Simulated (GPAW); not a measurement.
The system is TiSe2.

```
CELL_PARAMETERS angstrom
3.53600 0.00000 0.00000
-1.76800 3.06227 0.00000
0.00000 0.00000 6.00400
ATOMIC_POSITIONS crystal
Se 0.66667 0.33333 0.74480
Se 0.33333 0.66667 0.25520
Ti 0.00000 0.00000 0.00000
```

```yaml
Program: GPAW 26.7.0
Task: relaxation of cell and atoms
Functional: PBEsol
Dispersion: D3
Potentials_or_basis: PAW data sets generated in the run's folder for this functional
Cutoff: 600 eV
Basis: pw
k_mesh: 6 × 6 × 3
Occupations: fermi-dirac, width 0.05 eV
Spin: no spin polarisation
```

At the start: pressure -3.3 GPa; volume 21.67 Å³/atom.

Task: How do energy, volume and symmetry change on relaxing?

Result: Over 11 steps the energy falls by 16.0 meV/atom and the volume is 19.88 Å³/atom (-8.3 %); space group P-3m1 (No. 164, to 0.05 Å).

Step by step:
| step | energy change (eV) | largest force (eV/Å) | pressure (GPa) | volume (Å³) |
| --- | --- | --- | --- | --- |
| 1 | 0.0000 | 0.0234 | -3.30 | 65.01 |
| 2 | -0.0077 | 0.0397 | -2.79 | 64.60 |
| 3 | -0.0269 | 0.3540 | 0.09 | 62.28 |
| 4 | -0.0299 | 0.3317 | 0.21 | 62.00 |
| 5 | -0.0404 | 0.0447 | 0.05 | 60.63 |
| 6 | -0.0411 | 0.0223 | -0.13 | 60.69 |
| 7 | -0.0442 | 0.0577 | -0.71 | 60.74 |
| 8 | -0.0464 | 0.0936 | -0.88 | 60.47 |
| 9 | -0.0476 | 0.0764 | -0.57 | 59.93 |
| 10 | -0.0479 | 0.0239 | -0.18 | 59.71 |
| 11 | -0.0479 | 0.0005 | 0.00 | 59.64 |

Final structure:
```
Se Ti
1.0
     3.45627    0.00000    0.00000
    -1.72814    2.99322    0.00000
     0.00000    0.00000    5.76481
Se Ti
2 1
Direct
  0.66667 0.33333 0.73154
  0.33333 0.66667 0.26846
  0.00000 0.00000 0.00000
```

Caveat: the real-space grid changes only in steps as the cell moves.

The PBEsol+D3 cell relaxation behind this (3 atoms in its input) took 2 min of wall time on one thread of Arm Neoverse V2. The host was shared, so the time is rough.
